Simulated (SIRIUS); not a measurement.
**Cu3N under changes of volume**

One of the cells (13.794 Å³/atom); the others are scaled copies at fixed shape and fractional positions:

```xyz
4
Lattice="3.8070 0.0000 0.0000 0.0000 3.8070 0.0000 0.0000 0.0000 3.8070" Properties=species:S:1:pos:R:3 pbc="T T T"
Cu    0.0000    0.0000    1.9035
Cu    0.0000    1.9035    0.0000
Cu    1.9035    0.0000    0.0000
N     0.0000    0.0000    0.0000
```

```yaml
Program: SIRIUS 7.12.0
Functional: PBEsol
Potentials_or_basis: PseudoDojo 0.4.1 PBEsol standard (scalar relativistic)
Cutoff: 1254 eV
Density_cutoff: 5016 eV
k_mesh: 7 × 7 × 7
Occupations: fermi-dirac, width 0.05 eV
Spin: no spin polarisation
```

```tsv
volume (Å³/atom)	energy over the lowest point (meV/atom)	pressure (GPa)	gap on the mesh (eV)
12.966	4.50	4.2	0.84
13.242	0.00	1.1	0.88
13.518	0.56	-1.7	0.91
13.794	?	?	?
14.070	14.64	-6.3	0.97
14.346	27.22	-8.3	1.00
14.622	42.95	-10.0	1.02
```

Question: What does the run at 13.794 Å³/atom give?

Answer: Energy over the lowest point 5.61 meV/atom; pressure -4.2 GPa; gap on the mesh 0.94 eV.

Worked out: A Birch-Murnaghan fit of order 3 (a polynomial in V^(-2/3)) to the other rows has its minimum at 13.35 Å³/atom with B0 = V·E''(V) = 135 GPa and B' = 4.7. It gives 5.60 meV/atom at 13.794 Å³/atom, against the run's 5.61, and -dE/dV = -4.1 GPa, against -4.2. A straight line through the other rows of the gap, of slope 1.5 eV per unit of ln V, gives 0.94 eV, against the run's 0.94.

Energies are extrapolated to zero smearing.

Caveats: an odd mesh through Γ misses points on the zone boundary, where band edges often lie.

Cost: 7 timed runs behind this (PBEsol single point; inputs of 4 atoms) needed 58 to 72 s of wall time each (median 63 s), on 4 threads of Intel Xeon at 2.5 GHz (Skylake/Cascade Lake). The hosts were shared with other jobs.
